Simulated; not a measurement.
Here is a calculation.

Contents of input.yaml:

```yaml
crystal:
  lattice:
    - [8.27706003, 0.0, 0.0]
    - [0.0, 4.40433797, 2.4810154021]
    - [0.0, -4.40433797, 2.4810154021]
  atoms:
    - { symbol: Si, position: [0.06267094, 0.65976343, 0.33132652] }
    - { symbol: Si, position: [0.56267094, 0.33132652, 0.65976343] }
    - { symbol: Si, position: [0.43732906, 0.65976343, 0.33132652] }
    - { symbol: Si, position: [0.93732906, 0.33132652, 0.65976343] }
    - { symbol: O, position: [0.95668027, 0.96807212, 0.53467447] }
    - { symbol: O, position: [0.5, 0.39658322, 0.39658322] }
    - { symbol: O, position: [0.04331973, 0.53467447, 0.96807212] }
    - { symbol: O, position: [0.75, 0.42638748, 0.73876801] }
    - { symbol: O, position: [0.45668027, 0.53467447, 0.96807212] }
    - { symbol: O, position: [0.25, 0.73876801, 0.42638748] }
    - { symbol: O, position: [0.54331973, 0.96807212, 0.53467447] }
    - { symbol: O, position: [0.0, 0.39658322, 0.39658322] }
hamiltonian:
  xc: pbe
  pseudopotentials: { kind: paw }
kpoints:
  mp_grid: { grid: [3, 5, 5] }
scf:
  occupations: { method: fermi_dirac, width: 0.05 }
output:
  forces: true
  stress: true
  eigenvalues: true
```

Potentials or basis: built-in PAW.

Command:

```bash
$ dft run input.yaml --threads 4 --pin off --max-ram 11264MiB --backend cpu --events-out ev --progress --plain --runs-dir out
```

(1) Predict the band gap on the k mesh.

(2) Estimate the pressure.

Results:

(1) 5.80 eV, direct.

(2) 4.5 GPa.

Caveat: odd divisions of the mesh miss points on the zone boundary, where band edges often lie, so the gap on the mesh can be too wide; the pressure holds a Pulay correction of +0.5 GPa for the finite cutoff.

The PBE single point behind this (12 atoms in its input) needed 3.2 s of wall time on 4 threads of Arm Neoverse V2, with a peak memory of 0.49 GiB. The host was shared, so the time is rough. The program was a development build.
